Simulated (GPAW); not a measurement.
Set up this calculation in GPAW 26.7.0, as an ASE script.

```yaml
Task: relaxation of cell and atoms
Functional: RPBE
Dispersion: D4
Potentials_or_basis: the program's PAW data sets (release 1.2.1) made for this functional
Cutoff: 800 eV
Basis: pw
k_mesh: 11 × 11 × 11
Occupations: fermi-dirac, width 0.05 eV
Spin: collinear spin, ferromagnetic start
Starting_moments: "[1.0, 0.0] μB"
Maxiter: 150
Optimizer: FIRE
Fmax: 0.02 eV/Å
Max_steps: 60
Convergence: density=1e-05 forces=0.0001
```

NiO:

```
Ni O
1.0
     0.00000    2.08590    2.08590
     2.08590    0.00000    2.08590
     2.08590    2.08590    0.00000
Ni O
1 1
Direct
  0.00000 0.00000 0.00000
  0.50000 0.50000 0.50000
```

One way to write it, as run:

run.py

```python
from ase import Atoms
from ase.calculators.mixing import SumCalculator
from ase.filters import FrechetCellFilter
from ase.io import write
from ase.optimize import FIRE
from dftd4.ase import DFTD4
from gpaw import GPAW, PW

atoms = Atoms(['Ni', 'O'],
              cell=[[0.0, 2.0859016414, 2.0859016414],
                    [2.0859016414, 0.0, 2.0859016414],
                    [2.0859016414, 2.0859016414, 0.0]],
              scaled_positions=[[0.0, 0.0, 0.0],
                                [0.5, 0.5, 0.5]],
              pbc=True)
atoms.set_initial_magnetic_moments([1.0, 0.0])

calc = GPAW(mode=PW(800),
            xc='RPBE',
            kpts={'size': (11, 11, 11), 'gamma': True},
            occupations={'name': 'fermi-dirac', 'width': 0.05},
            nbands=22,
            convergence={'density': 1e-05, 'forces': 0.0001},
            maxiter=150,
            txt='gpaw.txt')
atoms.calc = SumCalculator([calc, DFTD4(method='rpbe')])
opt = FIRE(FrechetCellFilter(atoms), trajectory='relax.traj', logfile='-')
done = opt.run(fmax=0.02, steps=60)
calc.write('gs.gpw')
write('result.traj', atoms)
print('Converged:', done)
print('Cell:', atoms.cell.cellpar().round(4))
print('Volume:', round(atoms.get_volume(), 4))
print(atoms.get_scaled_positions().round(5))
```

Potentials or basis: the program's PAW data sets (release 1.2.1) made for this functional, pw.

The run is started by

```sh
$ OMP_NUM_THREADS=1 python run.py
```

It gave:

```yaml
Relaxed_volume: 9.45 Å³/atom
Relaxed_cell: a = 2.990 Å, b = 2.990 Å, c = 2.990 Å, α = 59.99°, β = 59.99°, γ = 59.99°
Space_group_after_relaxing_to_0.05_Å: Fm-3m (No. 225)
Energy_gained_by_relaxing: 86.4 meV/atom
Ionic_steps: 17
Pressure_after_relaxing: 0.2 GPa
Band_gap_on_the_k_mesh: none (metal or under the smearing width)
Net_moment: 1.88 μB per cell
Site_moments: Ni +1.56; O +0.23 μB
Dispersion_energy_per_atom: -0.725 eV
```

Caveat: each step starts from the last one's moments, so a moment once lost doesn't come back; the stock nickel data set gives pressures a few GPa off other programs; the real-space grid changes only in steps as the cell moves; a cell with one magnetic atom can't hold antiferromagnetic order, which such compounds often take; semilocal functionals often make such compounds metallic where correlation or magnetic order opens a gap, which also shifts bond lengths; pairwise dispersion overbinds metals, which lowers pressure and volume.

Wall time 26 min on 1 thread of Arm Neoverse V1 (shared host), peak memory 0.74 GiB.
